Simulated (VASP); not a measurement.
A run of VASP 6.6.1:

The input INCAR:

```
SYSTEM = MoP2
PREC = Accurate
ENCUT = 520
EDIFF = 1E-6
ISMEAR = 0
SIGMA = 0.1
LREAL = .FALSE.
LASPH = .TRUE.
NELM = 100
ALGO = Normal
ISIF = 2
LWAVE = .FALSE.
LCHARG = .FALSE.
GGA = PE
NBANDS = 33
```

File KPOINTS:

```
regular mesh
0
G
  6 6 4
  0 0 0
```

Contents of POSCAR:

```
MoP2
1.0
    1.5816962839     -5.5984783355      0.0000000000
    1.5816962839      5.5984783355      0.0000000000
    0.0000000000      0.0000000000      4.9944228700
Mo P
2 4
Direct
    0.9064749600      0.0935250400      0.4990660400
    0.0935250400      0.9064749600      0.9990660400
    0.5691203000      0.4308797000      0.3802274400
    0.4308797000      0.5691203000      0.8802274400
    0.2996466700      0.7003533300      0.1957075300
    0.7003533300      0.2996466700      0.6957075300
```

Potentials or basis: VASP PAW PBE potentials, release 64 (Mo_sv, P).

Command:

```bash
$ cat potpaw_PBE.64/Mo_sv/POTCAR potpaw_PBE.64/P/POTCAR > POTCAR
$ mpirun -np 1 vasp_std > vasp.out
```

Hardware: 1 thread of Intel(R) Xeon(R) 6975P-C (Granite Rapids), with other jobs on the host.

Problem. How long does it take, and how much memory?

Solution. Run time: 62 s on 1 thread of Intel(R) Xeon(R) 6975P-C (Granite Rapids) (shared host), peak memory 0.31 GiB. Counts: scf iterations 13, k points 39.
